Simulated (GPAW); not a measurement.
The system is In2Au.

```xyz
3
Lattice="0.0000 3.2510 3.2510 3.2510 0.0000 3.2510 3.2510 3.2510 0.0000" Properties=species:S:1:pos:R:3 pbc="T T T"
Au    0.0000    0.0000    0.0000
In    4.8765    4.8765    4.8765
In    1.6255    1.6255    1.6255
```

Base run:

| Item | Value |
| --- | --- |
| Program | GPAW 26.7.0 |
| Functional | PBEsol |
| Potentials or basis | PAW data sets generated in the run's folder for this functional |
| Cutoff | 600 eV |
| Basis | pw |
| k mesh | 7 × 7 × 7 |
| Occupations | fermi-dirac, width 0.05 eV |
| Spin | no spin polarisation |

Its results: pressure 1.1 GPa.

Question: The run is repeated on the same cell with these changes: functional from PBEsol to LDA; potentials or basis from PAW data sets generated in the run's folder for this functional to the program's PAW data sets (release 1.2.1) made for this functional. What comes out?

Answer: Pressure -1.1 GPa.

Not every run made on this cell is shown here.

Wall-clock times with 3 atoms in the input: LDA band structure, 2.1 min; PBEsol band structure, 2.2 min. They ran on one thread of Arm Neoverse V1. Each time covers all that its run computed. The hosts were shared, so the times are rough.
